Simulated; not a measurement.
## In2Pt (Damiaoite) under changes of volume

One of the cells (21.479 Å³/atom); the others are scaled copies at fixed shape and fractional positions:

```xyz
3
Lattice="0.0000 3.1820 3.1820 3.1820 0.0000 3.1820 3.1820 3.1820 0.0000" Properties=species:S:1:pos:R:3 pbc="T T T"
Pt    0.0000    0.0000    0.0000
In    4.7730    4.7730    4.7730
In    1.5910    1.5910    1.5910
```

| Property | Result |
| --- | --- |
| Program | unnamed code |
| Functional | PBE |
| Potentials or basis | all-electron LAPW, scalar-relativistic |
| Cutoff | 271 eV (chosen from the basis error) |
| Basis error allowed | 0.001 eV/atom |
| k mesh | 7 × 7 × 7 |
| Occupations | fermi-dirac, width 0.05 eV |
| Spin | no spin polarisation |

```csv
volume (Å³/atom),energy over the lowest point (meV/atom),pressure (GPa)
20.190,97.36,14.3
20.620,63.32,11.0
21.049,37.50,8.2
21.479,19.03,5.6
21.908,?,?
22.338,0.96,1.3
22.767,0.00,-0.5
```

Q: What does the run at 21.908 Å³/atom give?

A: Energy over the lowest point 7.09 meV/atom; pressure 3.3 GPa.

Worked out: A Birch-Murnaghan fit of order 3 (a polynomial in V^(-2/3)) to the other rows has its minimum at 22.63 Å³/atom with B0 = V·E''(V) = 94 GPa and B' = 5.1. It gives 7.09 meV/atom at 21.908 Å³/atom, against the run's 7.09, and -dE/dV = 3.3 GPa, against 3.3.

Energies are extrapolated to zero smearing.

Timing: 7 timed runs behind this (PBE single point; inputs of 3 atoms) needed 17 to 22 s of wall time each (median 18 s), on 2 threads of AMD EPYC 7R43 (Zen 3). Launch command: `dft run input.yaml --threads 2 --pin off --max-ram 6144MiB --backend cpu --events-out ev --progress --plain --runs-dir out`. The hosts were shared, so the times are rough. The program was a development build.
